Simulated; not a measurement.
**Ta₃N₅ (Cmcm): the band gap by level of theory**

All numbers come from a PAW code. No magnetic order and no zero-point or thermal motion.

Structure: a 16-atom cell of Ta₃N₅ (Cmcm) from a materials database, at its r2SCAN minimum. Space group Cmcm (No. 63), orthorhombic; a = 3.872 Å, b = 10.260 Å, c = 10.297 Å in the conventional setting, 12.79 Å³ an atom. Around Ta lie 6 N at 2.05–2.14 Å; around Ta lie 6 N at 1.95–2.26 Å; around N lie 3 Ta at 1.95–2.05 Å; around N lie 4 Ta at 2.03–2.26 Å; around N lie 4 Ta at 2.05–2.23 Å.

Gaps on the r2SCAN cell, each the least over its mesh and the special points:

| level | k mesh | gap (eV) | kind | edges | least direct gap (eV) |
| --- | --- | --- | --- | --- | --- |
| PBE | 8×8×4 | 1.26 | indirect | Σ₀–Γ (0.50) → Y | 1.51 |
| PBE+SOC | 8×8×4 | 1.27 | indirect | Σ₀–Γ (0.51) → Y | 1.51 |
| r2SCAN | 8×8×4 | 1.59 | indirect | Σ₀–Γ (0.51) → Y | 1.84 |
| HSE06 | 4×4×2 | 2.26 | indirect | Σ₀–Γ (0.51) → Y | 2.48 |
| PBE0 | 4×4×2 | 2.96 | indirect | Σ₀–Γ (0.51) → Y | 3.18 |

PBE, PBE+SOC: smearing of 0.02 eV; the others have fixed occupations.
Wave cutoffs: 420 eV, 500 eV (r2SCAN).
Points off the special ones are mesh points or PBE's searched band edges, reused at the other levels.

HSE06 gives an indirect gap of 2.26 eV, from Σ₀–Γ (0.51 of the way from Σ₀) to Y; the least direct gap is 2.48 eV at Γ–Y (0.50 of the way from Γ). Spin-orbit coupling changes the PBE gap by +0.01 eV, to 1.27 eV.

r2SCAN covers 33 % of the step from PBE to HSE06. For gaps to 0.1 eV, spin-orbit coupling (up to 0.01 eV here) can be left out. All these functionals give a gap of the same kind, indirect.

r2SCAN (ground state on 6×6×2): The clamped-ion dielectric constant comes out as 9.61 along x and y, 9.08 along z. Born charges, averaged over directions: Ta +6.83 to +7.45, N -4.35 to -4.04 e. The program notes that the ground state's band table doesn't vouch for all the bands that the response reads.

Only the levels marked +SOC include spin-orbit coupling.

The meshes of the hybrids are coarse, so their gaps aren't converged to the digits shown.

Cost: 8 timed runs behind this (inputs of 16 atoms) took 11 s to 3.8 min of wall time each (median 25 s), on one NVIDIA H100 GPU, with 2 threads of AMD EPYC 7R13 (Zen 3). Of these: r2SCAN single point, 11 s; PBE band structure, 21 s; PBE relaxation, 23 s; r2SCAN relaxation, 27 s; PBE0 single point, 92 s; HSE06 single point, 97 s. The times give a sense of scale, and aren't a controlled comparison. The hosts were shared, and the program was a development build.
